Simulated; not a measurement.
CuAu:

```
Au Cu
1.0
     2.81075    0.00000    0.00000
     0.00000    2.81075    0.00000
     0.00000    0.00000    3.68500
Au Cu
1 1
Direct
  0.00000 0.00000 0.00000
  0.50000 0.50000 0.50000
```

Base run:

* Program: an electronic-structure code
* Functional: PBEsol
* Potentials or basis: all-electron LAPW, non-relativistic
* Cutoff: 272 eV
* Density cutoff: 1086 eV
* Basis error allowed: 0.001 eV/atom
* k mesh: 9 × 9 × 7
* Occupations: fermi-dirac, width 0.05 eV
* Spin: no spin polarisation

Its results: pressure 14.7 GPa.

**Question.** After a change of settings the same cell gave: pressure -4.0 GPa. Which change was it?
A. functional from PBEsol to PBE; potentials or basis from all-electron LAPW, non-relativistic to all-electron LAPW, scalar-relativistic
B. functional from PBEsol to LDA; potentials or basis from all-electron LAPW, non-relativistic to all-electron LAPW, scalar-relativistic
C. functional from PBEsol to r2SCAN; potentials or basis from all-electron LAPW, non-relativistic to all-electron LAPW, scalar-relativistic
D. potentials or basis from all-electron LAPW, non-relativistic to all-electron PAW datasets made for the crystal

**Answer.** D.

Caveats: relativity is left out, which matters for the heavier elements (some runs).

Not every run made on this cell is shown here.

Wall-clock times with 2 atoms in the input: PBEsol band structure (4 runs), 21 to 33 s each; LDA band structure, 36 s; PBE band structure, 36 s; r2SCAN band structure, 42 s. They ran on one thread of Arm Neoverse V1. The times give a sense of scale, and aren't a controlled comparison. The hosts were shared, so the times are rough. The program was a development build.
